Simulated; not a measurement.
Input, command and steps of a relaxation.

```yaml
crystal:
  lattice:
    - [-5.1158283576, -5.1158283576, 0.0]
    - [-5.1158283576, 0.0, -5.1158283576]
    - [0.0, -5.1158283576, -5.1158283576]
  atoms:
    - { symbol: Ru, position: [0.4820132759, 0.5095741448, 0.0046207511], spin: 2.0 }
    - { symbol: Zr, position: [1.0, 0.5, 0.0] }
    - { symbol: Zr, position: [0.5, 1.0, 0.0] }
    - { symbol: Zr, position: [1.0, 1.0, 0.0] }
    - { symbol: Zr, position: [0.5, 0.5, 0.5] }
    - { symbol: Zr, position: [1.0, 0.5, 0.5] }
    - { symbol: Zr, position: [0.5, 1.0, 0.5] }
    - { symbol: Zr, position: [1.0, 1.0, 0.5] }
    - { symbol: O, position: [0.3739436499, 0.3695082837, 0.3814224563] }
    - { symbol: O, position: [0.875, 0.375, 0.375] }
    - { symbol: O, position: [0.375, 0.875, 0.375] }
    - { symbol: O, position: [0.875, 0.875, 0.375] }
    - { symbol: O, position: [0.376015018, 0.3727965407, 0.8804696149] }
    - { symbol: O, position: [0.8765811359, 0.3734319535, 0.8720248645] }
    - { symbol: O, position: [0.3792875068, 0.8821209044, 0.8888653505] }
    - { symbol: O, position: [0.875, 0.875, 0.875] }
    - { symbol: O, position: [0.125, 0.125, 0.125] }
    - { symbol: O, position: [0.6205496358, 0.1269376451, 0.1181318166] }
    - { symbol: O, position: [0.133413894, 0.6265682393, 0.1206489281] }
    - { symbol: O, position: [0.6305636397, 0.61603186, 0.1251267694] }
    - { symbol: O, position: [0.125, 0.125, 0.625] }
    - { symbol: O, position: [0.625, 0.125, 0.625] }
    - { symbol: O, position: [0.125, 0.625, 0.625] }
    - { symbol: O, position: [0.6273376342, 0.6177312846, 0.6243859977] }
  host:
    lattice:
      - [0.0, 2.5579141788, 2.5579141788]
      - [2.5579141788, 0.0, 2.5579141788]
      - [2.5579141788, 2.5579141788, 0.0]
    atoms:
      - { symbol: Zr, position: [0.0, 0.0, 0.0] }
      - { symbol: O, position: [0.25, 0.25, 0.25] }
      - { symbol: O, position: [0.75, 0.75, 0.75] }
basis:
  ecutwfc: 420
  xc_grid: 2
kpoints:
  mp_grid: { grid: [2, 2, 2], shift: [0.0, 0.0, 0.0] }
hamiltonian:
  xc: pbe
scf:
  occupations: { method: gaussian, width: 0.01 }
output:
  forces: true
  stress: false
  eigenvalues: true
  populations: true
  charged_corrections:
    defect_position: [0.5, 0.5, 0.0]
    epsilon: [[48.3206, 0.0, 0.0], [0.0, 48.3206, 0.0], [0.0, 0.0, 48.3206]]
  write_density: true
  write_potential: true
  elf: true
  volumetric_format: npy
magnetization:
  spin_polarized: true
relax:
  adjacent_minimum: "off"
  f_tol: 0.025
  max_steps: 45
```

```bash
dft run input.yaml --threads 4 --pin off --max-ram 10240MiB --backend cpu --events-out ev --progress --plain --runs-dir out
```

Method: DFT PBE, scalar-relativistic, plane waves, PAW.

The cell holds a point defect: Ru on a Zr site (a), neutral.

Of 8 frames 7 are shown, positions in Å and forces in eV/Å; the SCF threshold varies from step to step. The mark taken_back stands on steps that the optimiser undid.

```xyz
24
Lattice="-5.1158 -5.1158 0.0000 -5.1158 0.0000 -5.1158 0.0000 -5.1158 -5.1158" Properties=species:S:1:pos:R:3:forces:R:3 pbc="T T T" step=1 free_energy_over_end_meV_per_atom=47.46
Ru   -5.0728   -2.4895   -2.6305   -0.7280   -1.4639    1.3257
Zr   -7.6737   -5.1158   -2.5579    0.4394    0.2861    0.4179
Zr   -7.6737   -2.5579   -5.1158   -0.2997   -0.4459   -0.3575
Zr  -10.2317   -5.1158   -5.1158   -0.3666    0.4942   -0.5719
Zr   -5.1158   -5.1158   -5.1158   -0.0402   -0.0274    0.0617
Zr   -7.6737   -7.6737   -5.1158    0.4358   -0.3896   -0.3253
Zr   -7.6737   -5.1158   -7.6737   -0.1032    0.1181    0.1719
Zr  -10.2317   -7.6737   -7.6737   -0.1026    0.0227    0.0130
O    -3.8034   -3.8643   -3.8416   -0.5641    0.8125    0.4767
O    -6.3948   -6.3948   -3.8369   -0.4504   -0.0460   -0.0701
O    -6.3948   -3.8369   -6.3948    0.0191   -0.2051    0.1084
O    -8.9527   -6.3948   -6.3948    0.2737    0.3075    0.1821
O    -3.8308   -6.4280   -6.4115   -0.3914    0.2464   -0.4801
O    -6.3949   -8.9456   -6.3715    0.1766    0.1565   -0.3782
O    -6.4531   -6.4877   -9.0601    1.4601    1.0111    1.8919
O    -8.9527   -8.9527   -8.9527    0.1372   -0.3468   -0.0111
O    -1.2790   -1.2790   -1.2790    0.0421    0.1478   -0.3516
O    -3.8240   -3.7790   -1.2537   -0.6365   -0.5458   -1.0969
O    -3.8879   -1.2997   -3.8226    0.0166   -0.0482    0.0964
O    -6.3774   -3.8660   -3.7916    0.4991    0.4667   -0.1147
O    -1.2790   -3.8369   -3.8369    0.0864   -0.4694    0.2195
O    -3.8369   -6.3948   -3.8369   -0.0967    0.1449   -0.0319
O    -3.8369   -3.8369   -6.3948   -0.0456   -0.1122    0.0819
O    -6.3696   -6.4036   -6.3545    0.2392   -0.1140   -1.2577
24
Lattice="-5.1158 -5.1158 0.0000 -5.1158 0.0000 -5.1158 0.0000 -5.1158 -5.1158" Properties=species:S:1:pos:R:3:forces:R:3 pbc="T T T" step=2 free_energy_over_end_meV_per_atom=29.67
Ru   -5.0919   -2.5615   -2.5475   -0.0924    0.3484   -0.4683
Zr   -7.6500   -5.0997   -2.5586   -0.4260   -0.2498   -0.2187
Zr   -7.6567   -2.5241   -5.1072    0.0458   -0.2426   -0.0113
Zr  -10.2322   -5.1118   -5.1299    0.2569   -0.3464    0.4231
Zr   -5.1397   -5.1234   -5.1254    0.0193    0.0836   -0.1733
Zr   -7.6508   -7.7033   -5.1423   -0.3651    0.3221    0.2269
Zr   -7.7040   -5.0861   -7.6769    0.2507   -0.1384    0.0937
Zr  -10.2283   -7.6749   -7.6822   -0.0124   -0.1901    0.1222
O    -3.8604   -3.8061   -3.8216    0.1296   -0.0884    0.1165
O    -6.4333   -6.4089   -3.8543    0.0627    0.0266   -0.2333
O    -6.4034   -3.8374   -6.3910   -0.1037    0.1243    0.2023
O    -8.9291   -6.3819   -6.3835   -0.0047   -0.0695    0.0992
O    -3.8498   -6.4067   -6.4397    0.0066   -0.2496    0.3518
O    -6.3807   -8.9581   -6.3922    0.0157    0.2434   -0.0334
O    -6.3738   -6.4481   -8.9251   -0.1381    0.0496   -0.2091
O    -8.9310   -8.9722   -8.9656    0.1456    0.1514   -0.0922
O    -1.2648   -1.2645   -1.3034   -0.0331   -0.0811    0.2588
O    -3.8384   -3.8062   -1.2849   -0.3698    0.0422   -0.2607
O    -3.9091   -1.3482   -3.7837    0.2914    0.3058   -0.2327
O    -6.3461   -3.8323   -3.8037   -0.0613    0.0760    0.0695
O    -1.2700   -3.8746   -3.8245   -0.0438    0.1995   -0.2177
O    -3.8501   -6.3704   -3.8425    0.0300   -0.1363   -0.1058
O    -3.8464   -3.8540   -6.3953    0.1626    0.1323    0.0031
O    -6.3747   -6.4042   -6.4519    0.2334   -0.3136    0.2905
24
Lattice="-5.1158 -5.1158 0.0000 -5.1158 0.0000 -5.1158 0.0000 -5.1158 -5.1158" Properties=species:S:1:pos:R:3:forces:R:3 pbc="T T T" step=3 free_energy_over_end_meV_per_atom=21.51
Ru   -5.1462   -2.6024   -2.5157    0.3966    0.6828   -0.6315
Zr   -7.6810   -5.1297   -2.5641   -0.1125    0.0400   -0.1595
Zr   -7.6732   -2.5582   -5.1175    0.1198   -0.1205    0.0153
Zr  -10.2246   -5.1364   -5.1045    0.1891   -0.0430    0.1113
Zr   -5.1059   -5.1311   -5.1184   -0.1200    0.2128   -0.0899
Zr   -7.6772   -7.6808   -5.1114   -0.0922    0.1852    0.0447
Zr   -7.6714   -5.1258   -7.6856    0.0744    0.0989    0.1180
Zr  -10.2322   -7.6732   -7.6788    0.0331   -0.1040    0.0822
O    -3.7966   -3.8257   -3.8948    0.2181   -0.2122    0.0913
O    -6.4763   -6.3542   -3.9059   -0.1053   -0.0699   -0.2871
O    -6.4964   -3.8809   -6.3312   -0.0861    0.0900    0.2831
O    -8.8587   -6.3795   -6.3225    0.0804    0.0624    0.1176
O    -3.7825   -6.3989   -6.3588    0.1073   -0.1440    0.3161
O    -6.4261   -8.9247   -6.3939   -0.2294   -0.1284    0.3218
O    -6.4284   -6.3882   -8.9698   -0.3299   -0.1192   -0.3470
O    -8.8656   -8.9868   -9.0357    0.2248    0.0547   -0.1115
O    -1.2000   -1.2716   -1.3392    0.0626   -0.2017   -0.0090
O    -3.9300   -3.8175   -1.3537   -0.2356    0.1494   -0.1828
O    -3.9211   -1.3109   -3.7517   -0.1746   -0.1776    0.1137
O    -6.2926   -3.7787   -3.7610   -0.0535   -0.1531    0.0973
O    -1.2035   -3.8318   -3.7913    0.0347    0.1472    0.0453
O    -3.9009   -6.3881   -3.7699   -0.2084   -0.2776   -0.0046
O    -3.9203   -3.8624   -6.4697    0.0030    0.3248   -0.0389
O    -6.3038   -6.4212   -6.4878    0.2034   -0.2967    0.1035
24
Lattice="-5.1158 -5.1158 0.0000 -5.1158 0.0000 -5.1158 0.0000 -5.1158 -5.1158" Properties=species:S:1:pos:R:3:forces:R:3 pbc="T T T" step=4 free_energy_over_end_meV_per_atom=28.36 taken_back
Ru   -5.2163   -2.6465   -2.4866    0.6523    1.0525    0.1366
Zr   -7.7284   -5.1733   -2.5727    0.6544    0.5351    0.3211
Zr   -7.6966   -2.6165   -5.1339    0.5848    0.7365    0.1722
Zr  -10.2108   -5.1691   -5.0692   -0.1621    0.4681   -0.5078
Zr   -5.0574   -5.1351   -5.1070   -0.2753    0.2048    0.0172
Zr   -7.7156   -7.6458   -5.0624    1.0799   -0.2988   -0.3575
Zr   -7.6215   -5.1838   -7.6938   -0.3686    0.5151    0.1227
Zr  -10.2374   -7.6703   -7.6721   -0.0674    0.1760    0.1335
O    -3.6784   -3.8755   -4.0120    0.1405   -0.8623    0.1510
O    -6.5550   -6.2717   -3.9998   -0.0206    0.1424   -0.0370
O    -6.6440   -3.9500   -6.2238    0.5343   -0.5833   -0.1831
O    -8.7416   -6.3624   -6.2210   -0.3195    0.7570   -0.3699
O    -3.6635   -6.3770   -6.2189    0.0017    0.6784   -0.1258
O    -6.5087   -8.8853   -6.3761   -0.4798   -0.5569    0.4971
O    -6.5396   -6.2999   -9.0708   -0.2675   -0.1602   -0.4440
O    -8.7530   -9.0156   -9.1492   -0.3326   -0.7129    0.4238
O    -1.0917   -1.2921   -1.4071   -0.3769    0.2630    0.2143
O    -4.0742   -3.8158   -1.4648    0.6227   -0.3752    0.4507
O    -3.9587   -1.2678   -3.6928   -0.7984   -0.9096    0.4843
O    -6.2074   -3.7074   -3.6871   -0.7407   -1.0322   -0.9568
O    -1.0939   -3.7627   -3.7254   -0.4765   -0.6774   -0.2565
O    -3.9978   -6.4273   -3.6521    0.3607    0.5371   -0.5251
O    -4.0400   -3.8548   -6.5869    0.2854   -0.4602    0.5136
O    -6.1831   -6.4529   -6.5474   -0.2308    0.5634    0.1248
24
Lattice="-5.1158 -5.1158 0.0000 -5.1158 0.0000 -5.1158 0.0000 -5.1158 -5.1158" Properties=species:S:1:pos:R:3:forces:R:3 pbc="T T T" step=5 free_energy_over_end_meV_per_atom=11.32
Ru   -5.1587   -2.5929   -2.5267    0.2757    0.2640   -0.1811
Zr   -7.6930   -5.1397   -2.5632    0.1508    0.1701    0.0411
Zr   -7.6770   -2.5795   -5.1226    0.0545    0.1006    0.0324
Zr  -10.2219   -5.1412   -5.0971   -0.0234    0.1730   -0.1558
Zr   -5.0932   -5.1235   -5.1150   -0.0690    0.0873    0.0246
Zr   -7.6839   -7.6691   -5.0990    0.1702   -0.0555   -0.1096
Zr   -7.6571   -5.1382   -7.6841   -0.1286    0.1563    0.0113
Zr  -10.2330   -7.6736   -7.6733    0.0236    0.0222   -0.0083
O    -3.7329   -3.8743   -3.9368    0.1298   -0.1686   -0.0134
O    -6.5187   -6.3178   -3.9558   -0.1965    0.0478   -0.1258
O    -6.5429   -3.9149   -6.2813   -0.0357   -0.1238    0.1204
O    -8.8122   -6.3444   -6.2776    0.1069    0.1874    0.1107
O    -3.7303   -6.3718   -6.2963    0.1069    0.1206    0.0579
O    -6.4673   -8.9293   -6.3661   -0.2179   -0.2753    0.2676
O    -6.4935   -6.3549   -9.0345   -0.1520   -0.0023   -0.1218
O    -8.8166   -9.0190   -9.0783    0.1076   -0.1913   -0.0642
O    -1.1615   -1.2944   -1.3668    0.0844   -0.1334   -0.1563
O    -3.9821   -3.7958   -1.4000   -0.0342    0.0838   -0.0673
O    -3.9589   -1.3223   -3.7190   -0.2912   -0.3298    0.2241
O    -6.2640   -3.7656   -3.7338    0.0510   -0.0526    0.0710
O    -1.1634   -3.8036   -3.7608    0.0897    0.0286    0.1480
O    -3.9455   -6.4187   -3.7310   -0.1631   -0.1702    0.0781
O    -3.9557   -3.8339   -6.5032   -0.0955    0.1773   -0.0532
O    -6.2513   -6.4402   -6.5104    0.0558   -0.1161   -0.1305
24
Lattice="-5.1158 -5.1158 0.0000 -5.1158 0.0000 -5.1158 0.0000 -5.1158 -5.1158" Properties=species:S:1:pos:R:3:forces:R:3 pbc="T T T" step=6 free_energy_over_end_meV_per_atom=2.10
Ru   -5.1536   -2.5775   -2.5412    0.1024    0.0289    0.0140
Zr   -7.6866   -5.1338   -2.5563    0.1191    0.0950    0.0709
Zr   -7.6756   -2.5726   -5.1208    0.0141    0.1043    0.0140
Zr  -10.2299   -5.1315   -5.1063   -0.0912    0.1160   -0.1220
Zr   -5.0948   -5.1188   -5.1161   -0.0321   -0.0050    0.0197
Zr   -7.6796   -7.6744   -5.1066    0.1260   -0.0694   -0.0898
Zr   -7.6676   -5.1258   -7.6855   -0.0743    0.0642   -0.0013
Zr  -10.2351   -7.6775   -7.6707   -0.0086    0.0263   -0.0156
O    -3.6795   -3.9456   -3.9792    0.0280   -0.0923   -0.0435
O    -6.5677   -6.2662   -3.9997   -0.0743    0.0777   -0.0122
O    -6.5707   -3.9658   -6.2399   -0.0005   -0.1209    0.0118
O    -8.7747   -6.2753   -6.2326    0.0423    0.1230    0.0358
O    -3.6839   -6.3033   -6.2505    0.0502    0.1283   -0.0106
O    -6.5084   -9.0017   -6.3106   -0.1106   -0.2037    0.1348
O    -6.5422   -6.3040   -9.0826   -0.0264    0.0517   -0.0221
O    -8.7744   -9.0859   -9.1182    0.0085   -0.1386   -0.0199
O    -1.1404   -1.3398   -1.3916   -0.0109   -0.0238   -0.0461
O    -4.0008   -3.7445   -1.4306    0.0803    0.0483    0.0237
O    -4.0007   -1.3801   -3.6860   -0.0867   -0.1785    0.0831
O    -6.2361   -3.7367   -3.7090   -0.0020    0.0072   -0.0150
O    -1.1398   -3.7691   -3.7334   -0.0022   -0.0202    0.0292
O    -3.9751   -6.4681   -3.7127    0.0028   -0.0282    0.0016
O    -3.9704   -3.7788   -6.5182   -0.0012    0.0274    0.0159
O    -6.2270   -6.4818   -6.5347   -0.0525   -0.0178   -0.0565
24
Lattice="-5.1158 -5.1158 0.0000 -5.1158 0.0000 -5.1158 0.0000 -5.1158 -5.1158" Properties=species:S:1:pos:R:3:forces:R:3 pbc="T T T" step=8 free_energy_over_end_meV_per_atom=0.00
Ru   -5.1178   -2.5624   -2.5583    0.0011   -0.0009   -0.0010
Zr   -7.6735   -5.1198   -2.5520    0.0036    0.0028   -0.0027
Zr   -7.6728   -2.5542   -5.1178    0.0002   -0.0004    0.0004
Zr  -10.2387   -5.1195   -5.1178    0.0006    0.0022   -0.0002
Zr   -5.1061   -5.1192   -5.1181   -0.0042    0.0003    0.0022
Zr   -7.6730   -7.6841   -5.1173    0.0016   -0.0003   -0.0016
Zr   -7.6730   -5.1190   -7.6841    0.0003    0.0005    0.0021
Zr  -10.2315   -7.6772   -7.6752    0.0013   -0.0006   -0.0030
O    -3.6892   -3.9831   -3.9849   -0.0053    0.0010    0.0042
O    -6.5697   -6.2257   -4.0136    0.0109   -0.0085    0.0101
O    -6.5687   -4.0116   -6.2230    0.0106    0.0078   -0.0104
O    -8.7757   -6.2257   -6.2214   -0.0120   -0.0073   -0.0104
O    -3.6898   -6.2563   -6.2513   -0.0045   -0.0001   -0.0048
O    -6.5355   -9.0934   -6.2565    0.0004   -0.0054    0.0014
O    -6.5389   -6.2573   -9.0984    0.0047    0.0000    0.0017
O    -8.7754   -9.1292   -9.1305   -0.0119    0.0075    0.0117
O    -1.1613   -1.3920   -1.3958    0.0031   -0.0097   -0.0050
O    -3.9830   -3.6968   -1.4288    0.0146   -0.0072    0.0137
O    -3.9845   -1.4269   -3.6907    0.0137    0.0093   -0.0148
O    -6.2455   -3.6969   -3.6937   -0.0123   -0.0084   -0.0107
O    -1.1609   -3.7294   -3.7250    0.0028    0.0099    0.0060
O    -3.9528   -6.5098   -3.7229   -0.0022   -0.0100    0.0038
O    -3.9516   -3.7293   -6.5128   -0.0027    0.0102   -0.0037
O    -6.2455   -6.5398   -6.5431   -0.0144    0.0073    0.0110
```

It took 2.1 min on 4 threads of Intel(R) Xeon(R) Platinum 8488C (Sapphire Rapids), with other jobs on the host, peak memory 1.4 GiB.